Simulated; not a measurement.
Input and command of a calculation (plane waves; scalar-relativistic PAW potentials unless the input names others):

```yaml
crystal:
  lattice:
    - [-1.8988275438, 1.8988275438, 1.8988275438]
    - [1.8988275438, -1.8988275438, 1.8988275438]
    - [1.8988275438, 1.8988275438, -1.8988275438]
  atoms:
    - { symbol: Bi, position: [0.0, 0.0, 0.0] }
basis:
  ecutwfc: 420
  ecutrho_ratio: 2
kpoints:
  mp_grid: { grid: [16, 16, 16] }
hamiltonian:
  xc: pbe
  dispersion: d3bj
scf:
  occupations: { method: gaussian, width: 0.1 }
  max_iter: 100
output:
  forces: true
  eigenvalues: true
  stress: true
```

```bash
dft run input.yaml --threads 1 --pin off --max-ram 2560MiB --backend cpu --events-out ev --progress --plain --runs-dir out
```

Abridged log:
```
Warning: basis.ecutrho_ratio = 2 (ecutrho = 840 eV) is below the records' recommended 1680 eV
settings of this run that can trade accuracy for cost: basis.ecutrho_ratio < 4. Do not mix this run's numbers with those of runs without the same settings; the input reference describes each key
Pseudopotentials: kind: paw
Pseudopotential: Bi, paw, valence charge 15, recommended cutoff 420 eV (normal)
Functional definition: PBE
Crystal: 1 atom, lattice volume = 27.385 Å³
Basis set: ecut = 420 eV, 555 PW (Γ), exchange–correlation on 36×36×36 points (8 copies of the dense FFT grid, shifted against one another)
Bands: 12, of which v1, the nominal top of the filled ones, is band 8 counted from 1 (7 counted from 0)
Symmetry: 48 space group operations
Space group: Im-3m (ITA 229), of the structure as read, at distance tolerance 3.0e-5 Å
k-points: 145 of 4096
Initial density: superposition of atomic densities (neutral atoms: chi_scale 0, normalization atom), corrected by the library's trained network
Initial wavefunctions: pseudopotential atomic-orbital guess
Functional: x = pbe(κ = 0.804, μ = 0.21951497), c = pbe(β = 0.06672455)
SCF iter   1: F=—  HF=-12396.879767 eV  |F-HF|=—  |Δ(HF+E_count)|=         —  Δρ=8.78e-4  dr2=1.37e-4  ethr=1.77e-3  ⟨swp⟩=5.0  Hψ=9979  notcnv=0
SCF iter   2: F=—  HF=-12396.879276 eV  |F-HF|=—  |Δ(HF+E_count)|=   4.91e-4  Δρ=4.03e-4  dr2=1.98e-5  ethr=9.11e-7  ⟨swp⟩=2.9  Hψ=4368  notcnv=0
SCF iter   3: F=—  HF=-12396.879302 eV  |F-HF|=—  |Δ(HF+E_count)|=   2.63e-5  Δρ=2.24e-4  dr2=6.83e-6  ethr=1.32e-7  ⟨swp⟩=1.4  Hψ=1848  notcnv=0
SCF iter   4: F=—  HF=-12396.879310 eV  |F-HF|=—  |Δ(HF+E_count)|=   8.43e-6  Δρ=2.52e-5  dr2=1.55e-7  ethr=4.55e-8  ⟨swp⟩=2.0  Hψ=2029  notcnv=0
SCF iter   5: F=-12396.879310 eV  HF=-12396.879310 eV  |F-HF|=3.16e-9  |Δ(HF+E_count)|=   6.48e-8  Δρ=6.18e-6  dr2=9.55e-9  ethr=1.04e-9  ⟨swp⟩=2.2  Hψ=2166  notcnv=0
SCF iter   6: F=-12396.879310 eV  HF=-12396.879310 eV  |F-HF|=1.62e-10  |Δ(HF+E_count)|=   1.18e-9  Δρ=1.11e-6  dr2=4.20e-10  ethr=6.37e-11  ⟨swp⟩=4.3  Hψ=7654  notcnv=0
SCF 1 converged in 6 iterations: F = -12396.879310 eV  dr2 = 4.20e-10
SCF converged after 6 iterations
Free energy (F): -12396.879310 eV
Harris-Foulkes:  -12396.879310 eV  (|F-HF|=1.62e-10)
Internal energy: -12396.876735 eV  (E = F + TS)
E sigma→0 (E₀):  -12396.878023 eV
Entropy (-TS):   -0.002575 eV (-2.575 meV/atom)
Fermi energy:    13.944631 eV
  E_disp       = -0.575749  (pairwise vdW)
--- Forces (eV/Å), atoms counted from 1 ---
  atom   1  Bi     0.00000000     0.00000000     0.00000000
--- Stress (GPa, compression-positive) ---
        6.906635       0.000000       0.000000
        0.000000       6.906635       0.000000
        0.000000       0.000000       6.906635
  P = ⅓ Tr σ = 6.9066 GPa (69.066 kbar)
settings of this run that can trade accuracy for cost: basis.ecutrho_ratio < 4. Do not mix this run's numbers with those of runs without the same settings; the input reference describes each key
```

One setting here is unusual or wrong in general: a density cutoff too low for products of the waves, which reach up to 4 times the waves' cutoff (basis.ecutrho_ratio: not typed → 2). For this cell it did little harm to the result: the run converged in 6 SCF iterations (reference: 6) with an energy at zero smearing 0.83 meV/atom below the reference's, pressure 6.91 GPa, largest force 0.000 eV/Å, no gap on the mesh. A reference run from the same start on usual settings converged with pressure 6.89 GPa, largest force 0.000 eV/Å, no gap on the mesh.

Time: 3.7 s on 1 thread of Arm Neoverse V2, on a shared host, peak memory 0.32 GiB.